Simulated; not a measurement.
# Pressure against volume in Sn₂Ir

It was relaxed at this level from a cell as deposited in COD.

Method: DFT PBE, scalar-relativistic, plane waves, PAW. Cutoff 420 eV, Γ-centred 12×12×12 mesh (3-atom cell), Gaussian smearing of 0.10 eV, no spin polarisation.

```cif
data_structure
_symmetry_space_group_name_H-M 'Fm-3m'
_symmetry_Int_Tables_number 225
_cell_length_a 6.4359
_cell_length_b 6.4359
_cell_length_c 6.4359
_cell_angle_alpha 90.000
_cell_angle_beta 90.000
_cell_angle_gamma 90.000
_cell_volume 266.58
loop_
_atom_site_label
_atom_site_type_symbol
_atom_site_symmetry_multiplicity
_atom_site_Wyckoff_symbol
_atom_site_fract_x
_atom_site_fract_y
_atom_site_fract_z
_atom_site_occupancy
Sn1 Sn 8 c 0.25000 0.75000 0.75000 1
Ir1 Ir 4 a 0.00000 0.00000 0.00000 1
```

The cell was set to several volumes, with shape and atoms relaxed at each where symmetry leaves them free. Pressure is positive in compression, and energies count from the lowest row. No row has a gap on its mesh.

| row | V (Å³/atom) | P (GPa) | ΔE (meV/atom) |
| --- | --- | --- | --- |
| 1 | 19.549 | 19.65 | 141.5 |
| 2 | 20.216 | 13.17 | 73.9 |
| 3 | 20.882 | ? | ? |
| 4 | 21.549 | 3.58 | 7.2 |
| 5 | 22.215 | -0.03 | 0.0 |
| 6 | 22.882 | -3.03 | 6.4 |
| 7 | 23.548 | -5.54 | 24.3 |
| 8 | 24.437 | -8.27 | 62.8 |

Question: Find B = −V·ΔP/ΔV from rows 4 and 6 and from rows 1 and 2, and from the two its slope B′ and its value B0 at zero pressure.

Answer: Rows 4 and 6 give −(21.549 + 22.882)/2 × (-3.03 − (3.58))/(22.882 − 21.549) = 110.2 GPa at a mean pressure of 0.28 GPa. Rows 1 and 2 give −(19.549 + 20.216)/2 × (13.17 − (19.65))/(20.216 − 19.549) = 193.2 GPa at a mean pressure of 16.41 GPa. So B′ = (193.2 − 110.2)/(16.41 − (0.28)) = 5.15 and B0 = 110.2 − 5.15 × (0.28) = 108.8 GPa. A third-order Birch–Murnaghan fit to all the energies gives B0 = 109.6 GPa and B′ = 5.1.

Question: Estimate the pressure and energy of row 3.

Answer: From row 5, V0 = 22.215 × (1 + (-0.03)/108.8) = 22.209 Å³/atom. Murnaghan's form P = (B0/B′)·[(V0/V)^B′ − 1] gives (108.8/5.15) × [(22.209/20.882)^5.15 − 1] = 7.89 GPa; the computed pressure is 7.91 GPa, so the estimate is off by -0.02 GPa. The work of compression from row 4, with the mean of the two pressures, gives ΔE = 7.2 + (7.89 + 3.58)/2 × (21.549 − 20.882)/160.2 × 1000 = 31.1 meV/atom (1 eV/Å³ = 160.2 GPa); the computed value is 30.7 meV/atom.

These runs have no spin–orbit coupling, which can matter for Ir. All volumes keep the k mesh of the relaxed cell. A later test with randomly moved atoms came back to the same energy, though modes that don't fit the test's cell weren't probed.

Wall times with 3 atoms in the input, where recorded: PBE single point (7 runs), 2.7 to 4 s each; PBE cell relaxation, 7.9 s. They ran on one thread of Intel Xeon 6975P-C (Granite Rapids). Launch command: `dft run input.yaml --threads 1 --pin off --max-ram 2560MiB --backend cpu --events-out ev --progress --plain --runs-dir out`. Each time covers all that its run computed. The hosts were shared, so the times are rough. The program was a development build.
